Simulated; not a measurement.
# NaGa$_{4}$: single run

Run with:

```bash
dft run input.yaml --threads 1 --pin off --max-ram 2560MiB --backend cpu --events-out ev --progress --plain --runs-dir out
```

input.yaml:

```yaml
crystal:
  lattice:
    - [0.0, 4.223364, 0.0]
    - [4.223364, 0.0, 0.0]
    - [2.111682, 2.111682, -5.595482]
  atoms:
    - { symbol: Ga, position: [0.381, 0.381, 0.238] }
    - { symbol: Ga, position: [0.619, 0.619, 0.762] }
    - { symbol: Na, position: [0.0, 0.0, 0.0] }
    - { symbol: Ga, position: [0.75, 0.25, 0.5] }
    - { symbol: Ga, position: [0.25, 0.75, 0.5] }
  symmetry: { tolerance: 0.0003 }
kpoints:
  mp_grid: { grid: [5, 5, 5], shift: [0, 0, 0] }
magnetization:
  spin_polarized: false
scf:
  occupations: { method: gaussian, width: 0.1887 }
  algorithm: direct_min
hamiltonian:
  pseudopotentials: { kind: paw }
  xc: pbe
basis:
  ecutwfc: 420
output:
  forces: true
  stress: true
  eigenvalues: true
  write_density: true
  write_potential: true
  elf: true
  volumetric_format: npy
```

Origin of the cell: a database entry, scaled a little.

Output (shortened):

```
Pseudopotentials: kind: paw
Pseudopotential: Ga, paw, valence charge 13, recommended cutoff 420 eV (normal), Ga.paw
Pseudopotential: Na, paw, valence charge 9, recommended cutoff 420 eV (normal), Na.paw
Functional definition: PBE
  exchange = pbe_x(kappa = kappa, mu = beta*pi^2/3)
  correlation = pbe_c(beta = beta)
Crystal: 5 atoms, lattice volume = 99.806 Å³
Basis set: ecut = 420 eV, 1951 PW (Γ), exchange–correlation on 60×60×90 points (8 copies of the dense FFT grid, shifted against one another)
Bands: 37, of which v1, the nominal top of the filled ones, is band 31 counted from 1 (30 counted from 0)
Symmetry: 16 space group operations
Space group: I4/mmm (ITA 139), of the structure as read, at distance tolerance 1.4e-3 Å
k-points: 18 of 125
[… 4 lines left out …]
Initial density: superposition of atomic densities (neutral atoms: chi_scale 0, normalization atom), corrected by the library's trained network
Functional: x = pbe(κ = 0.804, μ = 0.219515), c = pbe(β = 0.066725)
SCF iter   1: F=—  HF=-16619.101949 eV  Δρ=2.08e-3  dr2=1.94e-2
SCF iter   2: F=—  HF=-16619.098587 eV  Δρ=9.07e-4  dr2=2.77e-3
SCF iter   3: F=—  HF=-16619.097836 eV  Δρ=2.71e-4  dr2=7.84e-5
SCF iter   4: F=—  HF=-16619.097771 eV  Δρ=4.30e-5  dr2=2.81e-6
SCF iter   5: F=—  HF=-16619.097770 eV  Δρ=1.01e-5  dr2=1.32e-7
SCF iter   6: F=-16619.097770 eV  HF=-16619.097770 eV  Δρ=2.66e-6  dr2=1.40e-8
SCF 1 converged in 6 iterations: F = -16619.097770 eV  dr2 = 1.40e-8
SCF converged after 6 iterations
Stability not checked: this state was not tested for a lower state beside it, because a direct minimisation reached the state, and no test of it is asked (direct_minimisation; see scf.lower_state_search)
Free energy (F): -16619.097770 eV
Harris-Foulkes:  -16619.097770 eV  (|F-HF|=2.20e-8)
Internal energy: -16619.079172 eV  (E = F + TS)
E sigma→0 (E₀):  -16619.088471 eV
Entropy (-TS):   -0.018597 eV (-3.719 meV/atom)
Fermi energy:    7.885288 eV
--- Per-component energies (eV) ---
  E_band       = -410.295000
  E_kinetic    = 584.110938
  E_local      = -9199.644671  (includes V_loc(G=0)·N_el)
  E_nonlocal   = 1805.004441
  E_hartree    = 4175.917406
  E_xc         = -317.695177
  E_vxc        = -284.762342  (∫ρ·V_xc dr)
  E_paw        = -8207.942653  (= ΣΔE_a)
  E_vpaw       = -1666.835349  (= ΣTr[D̂ρ^β])
  E_aug_tail   = -0.000516  (compensation charges beyond the density's cutoff)
  E_ewald      = -5458.828942
  E_smearing   = -0.018597  (= −TS)
  Σ components = -16619.097770   (vs F -16619.097770, Δ=0.00e0)
--- Forces (eV/Å), atoms counted from 1 ---
  atom   1  Ga     0.000000     0.000000     1.099799
  atom   2  Ga     0.000000     0.000000    -1.099799
  atom   3  Na     0.000000     0.000000     0.000000
  atom   4  Ga     0.000000     0.000000     0.000000
  atom   5  Ga     0.000000     0.000000     0.000000
  max |Σ_I F_I| component: 2.78e-17 eV/Å
--- Stress (GPa, compression-positive) ---
        3.774155       0.000000       0.000000
        0.000000       3.774155       0.000000
        0.000000       0.000000       0.873113
  P = ⅓ Tr σ = 2.8071 GPa (28.071 kbar)
```

Caveats: no moments, though an odd count or open d shells may carry them; the k mesh is coarse if the cell is a metal; wide smearing.

The run took 3.8 s on 1 thread of AMD EPYC 9R45 96-Core Processor (Zen 5) (shared host), peak memory 0.5 GiB, from the program's own first density.
